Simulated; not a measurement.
# Sr3MgPtO6: field gradients as cell or settings change

Aim: follow the field gradients at the nuclei of Sr3MgPtO6 through further changes. The cell is a refined structure from the COD. Its positions were relaxed in an earlier run. Planned: atom 21 (O) moved by 0.10 Å; atom 22 (O) moved by 0.15 Å; all 2 Mg of one site replaced by Zn, ions relaxed.

Computed with an electronic-structure code (DFT, PBE, plane-wave PAW, default files, scalar-relativistic, unless a step's input says otherwise).

2 further runs of the same task are left out: 2 that didn't finish.

**1. Starting point**

The structure is trigonal, space group R-3c (No. 167). Conventional cell: a = 9.643 Å, b = 9.643 Å, c = 11.111 Å, α = 90.00°, β = 90.00°, γ = 120.00°. Around Sr (site symmetry 2) lie 8 O at 2.46 to 2.73 Å. Mg (site symmetry 32) has 6 O at 2.17 Å as nearest neighbours. Pt (site symmetry -3) is surrounded by 6 O at 2.04 Å. Around O (site symmetry 1) lie 1 Pt at 2.04 Å and 1 Mg at 2.17 Å and 4 Sr at 2.46 to 2.73 Å.

Coordinates:

```
CELL_PARAMETERS angstrom
4.82160 2.78375 3.70373
-4.82160 2.78375 3.70373
0.00000 -5.56750 3.70373
ATOMIC_POSITIONS crystal
Sr 0.61561 0.88439 0.25000
Sr 0.25000 0.61561 0.88439
Sr 0.88439 0.25000 0.61561
Sr 0.38439 0.11561 0.75000
Sr 0.75000 0.38439 0.11561
Sr 0.11561 0.75000 0.38439
Mg 0.25000 0.25000 0.25000
Mg 0.75000 0.75000 0.75000
Pt 0.00000 0.00000 0.00000
Pt 0.50000 0.50000 0.50000
O 0.28982 0.96417 0.09403
O 0.09403 0.28982 0.96417
O 0.96417 0.09403 0.28982
O 0.40597 0.53583 0.21018
O 0.53583 0.21018 0.40597
O 0.21018 0.40597 0.53583
O 0.71018 0.03583 0.90597
O 0.90597 0.71018 0.03583
O 0.03583 0.90597 0.71018
O 0.59403 0.46417 0.78982
O 0.46417 0.78982 0.59403
O 0.78982 0.59403 0.46417
```

The earlier run gave: gap on the mesh 2.68 eV, largest force 0.024 eV/Å, pressure 2.8 GPa.

Like atoms gathered into sites:

```tsv
site	atoms	first shell	V_zz (10²¹ V/m²)	η	C_Q (MHz)
Sr	1, 2, 3, 4, …	8 O at 2.46–2.73 Å	3.71	0.25	27.4 (⁸⁷Sr)
Mg	7, 8	6 O at 2.17 Å	-1.18	0.00	-5.71 (²⁵Mg)
Pt	9, 10	6 O at 2.04 Å	1.69	0.00	–
O	11, 12, 13, 14, …	1 Pt at 2.04 Å, 1 Mg at 2.17 Å; also 4 Sr at 2.46–2.73 Å	11.11	0.14	-6.87 (¹⁷O)
```

C_Q = eQV_zz/h, which is 24.18 MHz for Q = 1 b and V_zz = 10²¹ V/m²; η = (V_xx − V_yy)/V_zz. Quadrupole moments are those of Pyykkö's year-2017 table. A dash under C_Q marks elements without a common quadrupolar isotope.

**2. Atom 21 (O) moved by 0.10 Å**

File input.yaml:

```yaml
crystal:
  lattice:
    - [4.8216, 2.7837520579, 3.7037333333]
    - [-4.8216, 2.7837520579, 3.7037333333]
    - [0.0, -5.5675041158, 3.7037333333]
  atoms:
    - { symbol: Sr, position: [0.6156070908, 0.8843929092, 0.25] }
    - { symbol: Sr, position: [0.25, 0.6156070908, 0.8843929092] }
    - { symbol: Sr, position: [0.8843929092, 0.25, 0.6156070908] }
    - { symbol: Sr, position: [0.3843929092, 0.1156070908, 0.75] }
    - { symbol: Sr, position: [0.75, 0.3843929092, 0.1156070908] }
    - { symbol: Sr, position: [0.1156070908, 0.75, 0.3843929092] }
    - { symbol: Mg, position: [0.25, 0.25, 0.25] }
    - { symbol: Mg, position: [0.75, 0.75, 0.75] }
    - { symbol: Pt, position: [0.0, 0.0, 0.0] }
    - { symbol: Pt, position: [0.5, 0.5, 0.5] }
    - { symbol: O, position: [0.2898162993, 0.9641695406, 0.094026388] }
    - { symbol: O, position: [0.094026388, 0.2898162993, 0.9641695406] }
    - { symbol: O, position: [0.9641695406, 0.094026388, 0.2898162993] }
    - { symbol: O, position: [0.405973612, 0.5358304594, 0.2101837006] }
    - { symbol: O, position: [0.5358304594, 0.2101837006, 0.405973612] }
    - { symbol: O, position: [0.2101837006, 0.405973612, 0.5358304594] }
    - { symbol: O, position: [0.7101837006, 0.0358304594, 0.905973612] }
    - { symbol: O, position: [0.905973612, 0.7101837006, 0.0358304594] }
    - { symbol: O, position: [0.0358304594, 0.905973612, 0.7101837006] }
    - { symbol: O, position: [0.594026388, 0.4641695406, 0.7898162994] }
    - { symbol: O, position: [0.4731694686, 0.7988162274, 0.603026316] }
    - { symbol: O, position: [0.7898162994, 0.594026388, 0.4641695406] }
kpoints:
  mp_grid: { grid: [3, 3, 3] }
scf:
  occupations: { method: fermi_dirac, width: 0.02 }
hamiltonian:
  xc: pbe
  pseudopotentials: { kind: paw }
output:
  forces: true
  stress: true
  populations: true
  efg:
    quadrupole_moments_barn: { Sr: 0.305, Mg: 0.1994, O: -0.02558 }
    contact_densities: true
  write_density: true
  write_potential: true
  elf: true
  volumetric_format: npy
```

The run is started by

```bash
$ dft run input.yaml --threads 1 --pin off --max-ram 3072MiB --backend cpu --events-out ev --progress --plain --runs-dir out
```

The log of the run:

```text
Warning: RAYON_NUM_THREADS=1 ignored (pool sized by the plan → 1); use --threads N
Sr, Pt: output.efg is read without spin–orbit coupling, which moves field gradients at and beside such atoms by some per cent and up to a factor of two; PAW files take it under magnetization.noncollinear and magnetization.spin_orbit
Engine: dft, aarch64-unknown-linux-gnu
Pseudopotentials: kind: paw
Pseudopotential: Sr, paw, valence charge 10, recommended cutoff 420 eV (normal), Sr.paw
Pseudopotential: Mg, paw, valence charge 10, recommended cutoff 420 eV (normal), Mg.paw
Pseudopotential: Pt, paw, valence charge 18, recommended cutoff 420 eV (normal), Pt.paw
Pseudopotential: O, paw, valence charge 6, recommended cutoff 420 eV (normal), O.paw
Functional definition: PBE
  parameter kappa = 0.804
  parameter beta = 0.06672455060314922
  exchange = pbe_x(kappa = kappa, mu = beta*pi^2/3)
  correlation = pbe_c(beta = beta)
Crystal: 22 atoms, lattice volume = 298.272 Å³
Basis set: ecut = 420 eV, 5851 PW (Γ), exchange–correlation on 90×90×90 points (8 copies of the dense FFT grid, shifted against one another)
Bands: 116, of which v1, the nominal top of the filled ones, is band 94 counted from 1 (93 counted from 0)
Symmetry: 1 space group operations
Space group: P1 (ITA 1), of the structure as read, at distance tolerance 6.7e-5 Å
k-points: 14 of 27 (time reversal used)
Non-local potential: Sr, projectors of the file, l = 0: 3, l = 1: 2, l = 2: 2
Non-local potential: Mg, projectors of the file, l = 0: 3, l = 1: 2, l = 2: 1
Non-local potential: Pt, projectors of the file, l = 0: 3, l = 1: 2, l = 2: 2, l = 3: 1
Non-local potential: O, projectors of the file, l = 0: 2, l = 1: 2, l = 2: 1
PAW form: soft (Blöchl's): semilocal exchange-correlation on the pseudo side does not see the compensation charge
PAW one-centre angular grid: Sr, 110 points (default); XC on 64 Gauss nodes
PAW one-centre angular grid: Mg, 110 points (default); XC on 64 Gauss nodes
PAW one-centre angular grid: Pt, 590 points (default); XC on 64 Gauss nodes
PAW one-centre angular grid: O, 110 points (default); XC on 64 Gauss nodes
Initial density: superposition of atomic densities (neutral atoms: chi_scale 0, normalization atom), corrected by the library's trained network
Initial wavefunctions: pseudopotential atomic-orbital guess
Functional: x = pbe(κ = 0.804, μ = 0.2195149727645171), c = pbe(β = 0.06672455060314922)
SCF iter   1: F=—  HF=-56987.837065 eV  |F-HF|=—  |Δ(HF+E_count)|=         —  Δρ=1.96e-3  dr2=9.57e-3  ethr=1.77e-3  ⟨swp⟩=8.9  Hψ=7714  notcnv=0  defer=36
preconditioner: auto → Resta (q_TF=auto, 2.526 Å⁻¹)  ε∞=4.4  [insulator: Δε(μ)=2.494 eV  Ē_g=13.955 eV  σ=0.020 eV  W_gap=1.00  n_scr=80 (ndim 8)  ℏωp=25.8 eV  f_vac=0.018  D(μ)=0.00/eV (n_scr^D=0)  ε∞_Penn≈4.4]
SCF iter   2: F=—  HF=-56987.855035 eV  |F-HF|=—  |Δ(HF+E_count)|=   1.80e-2  Δρ=1.11e-3  dr2=2.24e-3  ethr=5.09e-6  ⟨swp⟩=3.1  Hψ=4124  notcnv=0  defer=251
SCF iter   3: F=—  HF=-56987.856225 eV  |F-HF|=—  |Δ(HF+E_count)|=   1.19e-3  Δρ=5.50e-4  dr2=6.02e-4  ethr=1.19e-6  ⟨swp⟩=2.0  Hψ=2577  notcnv=0  defer=251
SCF iter   4: F=—  HF=-56987.856818 eV  |F-HF|=—  |Δ(HF+E_count)|=   5.93e-4  Δρ=1.94e-4  dr2=1.02e-4  ethr=3.20e-7  ⟨swp⟩=2.0  Hψ=2193  notcnv=0  defer=251
SCF iter   5: F=—  HF=-56987.856831 eV  |F-HF|=—  |Δ(HF+E_count)|=   1.31e-5  Δρ=8.90e-5  dr2=2.60e-5  ethr=5.43e-8  ⟨swp⟩=2.0  Hψ=2381  notcnv=0  defer=251
SCF iter   6: F=—  HF=-56987.856645 eV  |F-HF|=—  |Δ(HF+E_count)|=   1.86e-4  Δρ=2.99e-5  dr2=3.16e-6  ethr=1.38e-8  ⟨swp⟩=2.0  Hψ=1961  notcnv=0  defer=251
SCF iter   7: F=—  HF=-56987.856647 eV  |F-HF|=—  |Δ(HF+E_count)|=   2.16e-6  Δρ=3.14e-5  dr2=2.69e-6  ethr=1.68e-9  ⟨swp⟩=2.0  Hψ=2381  notcnv=0  defer=251
SCF iter   8: F=—  HF=-56987.856646 eV  |F-HF|=—  |Δ(HF+E_count)|=   3.49e-7  Δρ=6.13e-6  dr2=1.09e-7  ethr=1.43e-9  ⟨swp⟩=2.0  Hψ=2293  notcnv=0  defer=251
SCF iter   9: F=-56987.856647 eV  HF=-56987.856647 eV  |F-HF|=4.26e-9  |Δ(HF+E_count)|=   5.59e-8  Δρ=2.64e-6  dr2=2.13e-8  ethr=5.32e-11  ⟨swp⟩=17.1  Hψ=13948  notcnv=0
SCF 1 converged in 9 iterations: F = -56987.856647 eV  dr2 = 2.13e-8
SCF converged after 9 iterations
Free energy (F): -56987.856647 eV
Harris-Foulkes:  -56987.856647 eV  (|F-HF|=4.26e-9)
Internal energy: -56987.856647 eV  (E = F + TS)
E sigma→0 (E₀):  -56987.856647 eV
Fermi energy:    11.358353 eV
--- Per-component energies (eV) ---
  E_band       = -1494.439645
  E_kinetic    = 5017.745743
  E_local      = -15883.259499  (includes V_loc(G=0)·N_el)
  E_nonlocal   = 2375.829326
  E_hartree    = 5548.793853
  E_xc         = -2523.485419
  E_vxc        = -2804.837142  (∫ρ·V_xc dr)
  E_paw        = -37552.143771  (= ΣΔE_a)
  E_vpaw       = -1297.538146  (= ΣTr[D̂ρ^β])
  E_aug_tail   = 0.029555  (compensation charges beyond the density's cutoff)
  E_ewald      = -13971.366435
  E_smearing   = -0.000000  (= −TS)
  E_closure    = -0.000000  (closes the sum)
  Σ components = -56987.856647   (vs F -56987.856647, Δ=0.00e0)
--- Forces (eV/Å), atoms counted from 1 ---
  atom   1  Sr     0.01275158     0.00316011     0.00689734
  atom   2  Sr     0.00788656     0.01506864     0.03113135
  atom   3  Sr     0.01804485    -0.03152614     0.00244416
  atom   4  Sr    -0.08325467    -0.03958649     0.11633259
  atom   5  Sr     0.01090699     0.03499138    -0.01734395
  atom   6  Sr    -0.00677938    -0.01001950     0.02409552
  atom   7  Mg    -0.01473643     0.00859651    -0.03507005
  atom   8  Mg    -0.00315119    -0.00626570     0.08393770
  atom   9  Pt    -0.03390090     0.00075913    -0.00574683
  atom  10  Pt    -0.35148248     0.03537331     0.59902974
  atom  11  O      0.00804393    -0.04215140     0.05253635
  atom  12  O      0.00015153    -0.02250177     0.02044440
  atom  13  O      0.00437560     0.00598620     0.01619700
  atom  14  O     -0.01514772    -0.01614016    -0.00841660
  atom  15  O     -0.19735393     0.05354477     0.03728610
  atom  16  O     -0.00842758     0.03229593    -0.00855853
  atom  17  O      0.02871276    -0.01815260     0.14580112
  atom  18  O     -0.00096059    -0.01388036     0.00324825
  atom  19  O      0.03236466     0.00706037    -0.02433872
  atom  20  O      0.04755348     0.01315952    -0.03088216
  atom  21  O      0.49067622    -0.02141659    -0.97737835
  atom  22  O      0.05370323     0.01164987    -0.03161889
  max |Σ_I F_I| component: 2.75e-5 eV/Å
--- Stress (GPa, compression-positive) ---
        2.322472       0.023009       0.400787
        0.023008       2.559207      -0.085202
        0.400787      -0.085202       3.138050
  P = ⅓ Tr σ = 2.6732 GPa (26.732 kbar)
--- PAW observables at the nuclei: V_zz in 10²¹ V/m², potentials from the cell's mean, atoms counted from 1 ---
  atom   1  Sr V_zz =    +3.467795   η = 0.2379   by run symmetry: allowed   C_q = +25.5745 MHz
            electrostatic potential = -5512.925239 V   contact ρ = 401064.363536 e/Å³
  atom   2  Sr V_zz =    +3.547682   η = 0.3143   by run symmetry: allowed   C_q = +26.1637 MHz
            electrostatic potential = -5512.944075 V   contact ρ = 401064.366108 e/Å³
  atom   3  Sr V_zz =    +3.732174   η = 0.2298   by run symmetry: allowed   C_q = +27.5243 MHz
            electrostatic potential = -5512.946904 V   contact ρ = 401064.364053 e/Å³
  atom   4  Sr V_zz =    +3.953472   η = 0.1242   by run symmetry: allowed   C_q = +29.1563 MHz
            electrostatic potential = -5513.044589 V   contact ρ = 401064.588129 e/Å³
  atom   5  Sr V_zz =    +3.661750   η = 0.2867   by run symmetry: allowed   C_q = +27.0049 MHz
            electrostatic potential = -5512.950611 V   contact ρ = 401064.399994 e/Å³
  atom   6  Sr V_zz =    +3.977774   η = 0.1552   by run symmetry: allowed   C_q = +29.3356 MHz
            electrostatic potential = -5512.872646 V   contact ρ = 401064.323679 e/Å³
  atom   7  Mg V_zz =    -1.183203   η = 0.0051   by run symmetry: allowed   C_q = -5.7048 MHz
            electrostatic potential = -1107.009592 V   contact ρ = 7796.368497 e/Å³
  atom   8  Mg V_zz =    -1.202109   η = 0.2631   by run symmetry: allowed   C_q = -5.7959 MHz
            electrostatic potential = -1107.158960 V   contact ρ = 7796.391178 e/Å³
  atom   9  Pt V_zz =    +1.684423   η = 0.3174   by run symmetry: allowed
            electrostatic potential = -16111.565994 V   contact ρ = 12084490.984448 e/Å³
  atom  10  Pt V_zz =    +6.391205   η = 0.2442   by run symmetry: allowed
            electrostatic potential = -16111.493594 V   contact ρ = 12084487.950700 e/Å³
  atom  11  O  V_zz =   +11.013485   η = 0.1360   by run symmetry: allowed   C_q = -6.8121 MHz
            electrostatic potential = -626.691321 V   contact ρ = 2157.451683 e/Å³
  atom  12  O  V_zz =   +11.109890   η = 0.1434   by run symmetry: allowed   C_q = -6.8717 MHz
            electrostatic potential = -626.690062 V   contact ρ = 2157.460854 e/Å³
  atom  13  O  V_zz =   +11.060705   η = 0.1372   by run symmetry: allowed   C_q = -6.8413 MHz
            electrostatic potential = -626.674778 V   contact ρ = 2157.459673 e/Å³
  atom  14  O  V_zz =   +11.115913   η = 0.1350   by run symmetry: allowed   C_q = -6.8754 MHz
            electrostatic potential = -626.658434 V   contact ρ = 2157.464689 e/Å³
  atom  15  O  V_zz =   +11.911065   η = 0.1340   by run symmetry: allowed   C_q = -7.3673 MHz
            electrostatic potential = -626.592787 V   contact ρ = 2157.600613 e/Å³
  atom  16  O  V_zz =   +11.158252   η = 0.1418   by run symmetry: allowed   C_q = -6.9016 MHz
            electrostatic potential = -626.660684 V   contact ρ = 2157.465022 e/Å³
  atom  17  O  V_zz =   +11.297281   η = 0.1071   by run symmetry: allowed   C_q = -6.9876 MHz
            electrostatic potential = -626.746466 V   contact ρ = 2157.492179 e/Å³
  atom  18  O  V_zz =   +11.077699   η = 0.1375   by run symmetry: allowed   C_q = -6.8518 MHz
            electrostatic potential = -626.683553 V   contact ρ = 2157.461490 e/Å³
  atom  19  O  V_zz =   +11.121760   η = 0.1299   by run symmetry: allowed   C_q = -6.8790 MHz
            electrostatic potential = -626.686820 V   contact ρ = 2157.445077 e/Å³
  atom  20  O  V_zz =   +11.310083   η = 0.1263   by run symmetry: allowed   C_q = -6.9955 MHz
            electrostatic potential = -626.695271 V   contact ρ = 2157.469330 e/Å³
  atom  21  O  V_zz =   +11.118149   η = 0.1043   by run symmetry: allowed   C_q = -6.8768 MHz
            electrostatic potential = -626.716706 V   contact ρ = 2157.697020 e/Å³
  atom  22  O  V_zz =   +11.258770   η = 0.1229   by run symmetry: allowed   C_q = -6.9638 MHz
            electrostatic potential = -626.678633 V   contact ρ = 2157.457525 e/Å³
--- Band table (eV; the first three rows and the last of 14) ---
  k-point 0: bands = ["-88.9077", "-88.8592", "-63.6079", "-63.4751", "-43.2250", "-43.1744", "-43.0403", "-43.0335", "-42.9977", "-42.9948", "-30.3751", "-30.3746", "-30.3542", "-30.2451", "-30.2390", "-30.2228", "-23.0125", "-22.9457", "-22.9211", "-22.9054", "-22.8851", "-22.8237", "-7.9095", "-7.6362", "-7.5799", "-7.5749", "-7.3589", "-7.1670", "-7.1581", "-7.0333", "-7.0147", "-6.8571", "-6.8139", "-6.8005", "-5.1389", "-5.1134", "-5.1104", "-5.0668", "-5.0353", "-4.9060", "-4.8211", "-4.8141", "-4.7812", "-4.7696", "-4.6840", "-4.6505", "-4.6257", "-4.4639", "-4.4574", "-4.4123", "-4.4010", "-4.3515", "4.2822", "4.6346", "4.6642", "4.7356", "4.7537", "4.7924", "4.9058", "5.2669", "5.2848", "5.5497", "5.5673", "5.6724", "5.7471", "6.5347", "6.5575", "6.7764", "7.3778", "7.3859", "7.4665", "7.5195", "7.5237", "8.0994", "8.1282", "8.3333", "8.3971", "8.4559", "8.4638", "8.4781", "8.4935", "8.5050", "8.5802", "8.6179", "8.6483", "8.8402", "8.9388", "8.9543", "9.1475", "9.2880", "9.3096", "9.8516", "9.8753", "10.1280", "12.6183", "12.8266", "12.8620", "12.8770", "13.6434", "14.8006", "15.6336", "15.6510", "16.0130", "16.3268", "16.3646", "16.4058", "16.4409", "16.6257", "16.6484", "17.1122", "17.1409", "17.2022", "17.3427", "17.3719", "17.4189", "17.4632"]
[... 3 lines left out ...]
--- Löwdin populations: 22 sites ---
  site symbol       q [e]
     0     Sr      8.3138
     1     Sr      8.3141
     2     Sr      8.3141
     3     Sr      8.3131
     4     Sr      8.3148
     5     Sr      8.3143
     6     Mg      8.4765
     7     Mg      8.4728
     8     Pt     16.7019
     9     Pt     16.7186
    10      O      7.1249
    11      O      7.1236
    12      O      7.1238
    13      O      7.1242
    14      O      7.1111
    15      O      7.1239
    16      O      7.1213
    17      O      7.1234
    18      O      7.1238
    19      O      7.1218
    20      O      7.1322
    21      O      7.1226
  spilling = 0.012074 (of n_electrons = 188.000000)
```

Run time: 1.9 min. Hardware: 1 thread of Arm Neoverse V1, shared host; peak memory 0.67 GiB.

At the end: gap on the mesh 2.49 eV, largest force 1.094 eV/Å, pressure 2.7 GPa.

Beside the values of step 1 (V_zz in 10²¹ V/m²; 11 of 22 rows, with the four largest changes of size):

```csv
site,atoms,"V_zz, PBE relaxed","V_zz, moved","η, PBE relaxed","η, moved"
Sr,1,3.71,3.47,0.25,0.24
Sr,2,3.71,3.55,0.25,0.31
Sr,3,3.71,3.73,0.25,0.23
Sr,4,3.71,3.95,0.25,0.12
Sr,5,3.71,3.66,0.25,0.29
Sr,6,3.71,3.98,0.25,0.16
Mg,7,-1.18,-1.18,0.00,0.01
Mg,8,-1.18,-1.20,0.00,0.26
Pt,9,1.69,1.68,0.00,0.32
Pt,10,1.69,6.39,0.00,0.24
O,15,11.11,11.91,0.14,0.13
```

The sizes of the gradients above 0.15 moved by 1.1 % in the median, over a factor of two at the site that moves most (small gradients counted from 0.15; Pt, 1.69 to 6.39).

Density in a lattice plane of the grid's cell (edges 6.69 and 6.69 Å, at 0.094 of the third edge), which holds Sr and O.

Ten even steps from ' ' (0.03 e/Å³) to '@' (7.13 e/Å³):
```
==--..                        ..--==--..    ..--
....                          ..==**==..      ..
              ....::::..      ..::--::..        
              ::--------..        ..            
            ..----::----..                      
            ..::--------..                      
              ..::::::..                        
                                                
                                                
                                                
                                                
..                        ..                  ..
==::                                      ..--++
%%==..                                    ::##@@
**::                                      ::++##
::..                                        ..::
                                                
......                                        ..
====::                                      ..--
**==::..                        ......      ::++
```
Columns run along the first of these edges and rows up along the second, over one cell in 24 and 20 even steps from the bottom left corner. Atoms in the plane (fractional): Sr at (0.38, 0.75), O at (0.96, 0.29).

ELF in the same plane.

Values, 12 rows by 12 columns:
```
0.46 0.30 0.15 0.05 0.21 0.38 0.07 0.55 0.81 0.76 0.49 0.33
0.21 0.14 0.06 0.44 0.84 0.83 0.65 0.22 0.82 0.82 0.37 0.16
0.10 0.15 0.05 0.76 0.53 0.31 0.86 0.08 0.44 0.33 0.06 0.05
0.08 0.18 0.05 0.63 0.85 0.83 0.72 0.04 0.04 0.08 0.35 0.30
0.09 0.05 0.03 0.10 0.46 0.34 0.06 0.09 0.04 0.15 0.57 0.46
0.04 0.04 0.03 0.02 0.04 0.18 0.57 0.60 0.23 0.04 0.13 0.09
0.67 0.51 0.14 0.05 0.16 0.57 0.74 0.67 0.29 0.04 0.20 0.56
0.72 0.80 0.22 0.04 0.08 0.35 0.53 0.35 0.10 0.06 0.70 0.78
0.64 0.67 0.08 0.08 0.14 0.07 0.12 0.08 0.05 0.07 0.69 0.72
0.49 0.21 0.12 0.46 0.64 0.24 0.03 0.03 0.03 0.03 0.24 0.52
0.42 0.43 0.18 0.58 0.75 0.46 0.04 0.08 0.26 0.19 0.14 0.34
0.51 0.38 0.16 0.24 0.37 0.12 0.04 0.52 0.82 0.74 0.28 0.50
```
Columns run along the first of these edges and rows up along the second, over one cell in 12 and 12 even steps from the bottom left corner. Atoms in the plane (fractional): Sr at (0.38, 0.75), O at (0.96, 0.29).

Both are smooth fields of the valence electrons: close to the nuclei they are not physical.

Outside the cores ELF peaks at 0.86 in the shell around O, 0.7 Å from O; 0.86 beside O, off the lines to its neighbours, 0.6 Å from O.

(Continued in part 2 of 3.)
